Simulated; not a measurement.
A plane-wave DFT run (scalar-relativistic PAW potentials unless the input names others): input and command.

```yaml
crystal:
  lattice:
    - [3.3991129378, 0.0, 0.0]
    - [-1.6995564689, 2.9437181544, 0.0]
    - [0.0, 0.0, 5.125471027]
  atoms:
    - { symbol: Zr, position: [0.3333333333, 0.6666666667, 0.25] }
    - { symbol: Zr, position: [0.6666666667, 0.3333333333, 0.75] }
basis:
  ecutwfc: 420
kpoints:
  mp_grid: { grid: [12, 12, 8] }
hamiltonian:
  xc: pbe
scf:
  occupations: { method: gaussian, width: 0.1 }
  mixing: { algorithm: broyden, beta: 1.0, ndim: 1, preconditioner: none }
  max_iter: 50
output:
  forces: true
  eigenvalues: true
  stress: true
relax:
  adjacent_minimum: "off"
  f_tol: 0.005
  max_steps: 80
  cell: { stress_tol: 0.05 }
```

```bash
dft run input.yaml --threads 2 --pin off --max-ram 5120MiB --backend cpu --events-out ev --progress --plain --runs-dir out
```

Abridged log:
```
Basis set: ecut = 420 eV, 1001 PW (Γ), exchange–correlation on 48×48×72 points (8 copies of the dense FFT grid, shifted against one another)
Bands: 16, of which v1, the nominal top of the filled ones, is band 12 counted from 1 (11 counted from 0)
Symmetry: 24 space group operations
k-points: 95 of 1152
SCF iter   1: F=—  HF=-8367.543229 eV  |F-HF|=—  |Δ(HF+E_count)|=         —  Δρ=4.20e-3  dr2=6.93e-3  ethr=1.77e-3  ⟨swp⟩=4.7  Hψ=6416  notcnv=0
SCF iter   2: F=—  HF=-8367.540877 eV  |F-HF|=—  |Δ(HF+E_count)|=   2.35e-3  Δρ=1.69e-3  dr2=1.36e-3  ethr=2.89e-5  ⟨swp⟩=2.3  Hψ=3265  notcnv=0  κ⁻¹=1.0e0(r=1)
SCF iter   3: F=—  HF=-8367.540325 eV  |F-HF|=—  |Δ(HF+E_count)|=   5.52e-4  Δρ=1.86e-4  dr2=1.76e-5  ethr=5.65e-6  ⟨swp⟩=2.3  Hψ=2618  notcnv=0  κ⁻¹=1.0e0(r=1)
SCF iter   4: F=—  HF=-8367.540319 eV  |F-HF|=—  |Δ(HF+E_count)|=   5.60e-6  Δρ=2.74e-5  dr2=6.46e-7  ethr=7.33e-8  ⟨swp⟩=2.6  Hψ=2664  notcnv=0  κ⁻¹=1.0e0(r=1)
SCF iter   5: F=-8367.540319 eV  HF=-8367.540319 eV  |F-HF|=1.58e-8  |Δ(HF+E_count)|=   2.27e-7  Δρ=7.17e-6  dr2=2.79e-8  ethr=4.17e-10  ⟨swp⟩=4.5  Hψ=5993  notcnv=0
SCF 1 converged in 5 iterations: F = -8367.540319 eV  dr2 = 2.79e-8
relax step   1: F+E_penalty+E_count = -8367.54031905 eV  Δ(F+E_penalty+E_count) = +0.000e0 eV  max|allowed force component| = 5.551e-17 eV/Å  Δτ_max = 0.0000 Å  P = -7.198 GPa  Ω = 51.286 Å³  (5 SCF iters, dr2 threshold 1.00e-7 eV, accepted)
Crystal: 2 atoms, lattice volume = 45.510 Å³
Basis set: ecut = 420 eV, 905 PW (Γ), exchange–correlation on 48×48×72 points (8 copies of the dense FFT grid, shifted against one another)
Initial density: handed on by an earlier stage of this run
Initial wavefunctions: those handed on with the density
SCF iter   1: F=—  HF=-8367.657283 eV  |F-HF|=—  |Δ(HF+E_count)|=         —  Δρ=2.22e-3  dr2=1.21e-3  ethr=4.76e-6  ⟨swp⟩=2.0  Hψ=11170  notcnv=0
SCF iter   2: F=—  HF=-8367.657644 eV  |F-HF|=—  |Δ(HF+E_count)|=   3.61e-4  Δρ=8.85e-4  dr2=3.88e-4  ethr=4.76e-6  ⟨swp⟩=2.0  Hψ=2660  notcnv=0  κ⁻¹=1.0e0(r=1)
SCF iter   3: F=—  HF=-8367.657479 eV  |F-HF|=—  |Δ(HF+E_count)|=   1.65e-4  Δρ=1.65e-4  dr2=1.44e-5  ethr=1.62e-6  ⟨swp⟩=2.0  Hψ=2631  notcnv=0  κ⁻¹=1.0e0(r=1)
   ...
SCF iter   1: F=—  HF=-8367.674716 eV  |F-HF|=—  |Δ(HF+E_count)|=         —  Δρ=1.18e-4  dr2=3.61e-6  ethr=8.21e-9  ⟨swp⟩=3.5  Hψ=10661  notcnv=0
SCF iter   2: F=—  HF=-8367.674716 eV  |F-HF|=—  |Δ(HF+E_count)|=   1.47e-7  Δρ=3.21e-5  dr2=6.48e-7  ethr=8.21e-9  ⟨swp⟩=2.7  Hψ=2687  notcnv=0  κ⁻¹=1.0e0(r=1)
SCF iter   3: F=-8367.674715 eV  HF=-8367.674715 eV  |F-HF|=9.40e-9  |Δ(HF+E_count)|=   2.33e-7  Δρ=6.19e-6  dr2=1.38e-8  ethr=2.68e-10  ⟨swp⟩=2.7  Hψ=6314  notcnv=0
SCF 5 converged in 3 iterations: F = -8367.674715 eV  dr2 = 1.38e-8
relax step   5: F+E_penalty+E_count = -8367.67471527 eV  Δ(F+E_penalty+E_count) = -1.062e-4 eV  max|allowed force component| = 7.055e-17 eV/Å  Δτ_max = 0.0000 Å  P = -0.001 GPa  Ω = 46.802 Å³  energy of the carried Pulay correction = +4.275e-4 eV  (3 SCF iters, dr2 threshold 6.43e-8 eV, accepted)
Initial wavefunctions: pseudopotential atomic-orbital guess (no wavefunctions were taken with the density)
SCF iter   1: F=—  HF=-8367.674372 eV  |F-HF|=—  |Δ(HF+E_count)|=         —  Δρ=8.60e-5  dr2=3.55e-7  ethr=5.97e-8  ⟨swp⟩=3.5  Hψ=11341  notcnv=0
SCF iter   2: F=—  HF=-8367.674372 eV  |F-HF|=—  |Δ(HF+E_count)|=   4.83e-7  Δρ=8.21e-6  dr2=1.77e-8  ethr=1.48e-9  ⟨swp⟩=2.0  Hψ=2638  notcnv=0  κ⁻¹=1.0e0(r=1)
SCF iter   3: F=—  HF=-8367.674372 eV  |F-HF|=—  |Δ(HF+E_count)|=   4.00e-9  Δρ=2.97e-6  dr2=4.82e-9  ethr=7.37e-11  ⟨swp⟩=2.0  Hψ=2666  notcnv=0  κ⁻¹=1.0e0(r=1)
SCF iter   4: F=—  HF=-8367.674372 eV  |F-HF|=—  |Δ(HF+E_count)|=   2.16e-9  Δρ=3.30e-7  dr2=7.14e-11  ethr=2.01e-11  ⟨swp⟩=2.1  Hψ=2590  notcnv=0  κ⁻¹=1.0e0(r=1)
SCF iter   5: F=-8367.674372 eV  HF=-8367.674372 eV  |F-HF|=0.00e0  |Δ(HF+E_count)|=  2.73e-11  Δρ=4.34e-8  dr2=9.37e-13  ethr=1.00e-12  ⟨swp⟩=5.0  Hψ=5746  notcnv=0
SCF 6 converged in 5 iterations: F = -8367.674372 eV  dr2 = 9.37e-13
SCF converged after 5 iterations
Stability not checked: this state was not tested for a lower state beside it, because the mixer in use, unlike msr1, does not test its closes by its own steps (another_mixer; see scf.mixing.algorithm and scf.lower_state_search)
Free energy (F): -8367.674372 eV
Harris-Foulkes:  -8367.674372 eV  (|F-HF|=0.00e0)
Internal energy: -8367.663563 eV  (E = F + TS)
E sigma→0 (E₀):  -8367.668968 eV
Entropy (-TS):   -0.010809 eV (-5.404 meV/atom)
Fermi energy:    13.924912 eV
--- Forces (eV/Å), atoms counted from 1 ---
  atom   1  Zr     0.00000000     0.00000000     0.00000000
  atom   2  Zr     0.00000000     0.00000000     0.00000000
--- Stress (GPa, compression-positive) ---
       -0.012797       0.000000       0.000000
        0.000000      -0.012797       0.000000
        0.000000       0.000000       0.009246
  P = ⅓ Tr σ = -0.0054 GPa (-0.054 kbar)
--- Relaxed structure (5 steps of the walk, 5 accepted, 1 SCFs on fresh bases) ---
  F+E_penalty+E_count = -8367.67437207 eV   max|allowed force component| = 6.650e-17 eV/Å   (the final SCF, on the basis selected at the relaxed cell)
  cell:  # Å, volume = 46.8021 Å³
    - [3.23471978, 0.0, 0.0]
    - [-1.61735989, 2.80134950, 0.0]
    - [0.0, 0.0, 5.16489889]
  atoms:
    - { symbol: Zr, position: [0.33333333, 0.66666666, 0.25] }
    - { symbol: Zr, position: [0.66666666, 0.33333333, 0.75000000] }
```

One setting here is unusual or wrong in general: mixing far too strong (scf.mixing: not typed → {"algorithm": "broyden", "beta": 1.0, "ndim": 1, "preconditioner": "none"}). For this cell it did little harm to the result: the run converged in 25 SCF iterations over all its steps (reference: 29) with an energy at zero smearing within 0.01 meV/atom of the reference's, a relaxed volume of 23.40 Å³/atom, pressure -0.01 GPa, largest force 0.000 eV/Å, no gap on the mesh. A reference run from the same start on usual settings converged, and the end of its own relaxation has a relaxed volume of 23.40 Å³/atom, pressure -0.01 GPa, largest force 0.000 eV/Å, no gap on the mesh.

The run took 12 s on 2 threads of Arm Neoverse V1, with other jobs on the host, peak memory 0.36 GiB.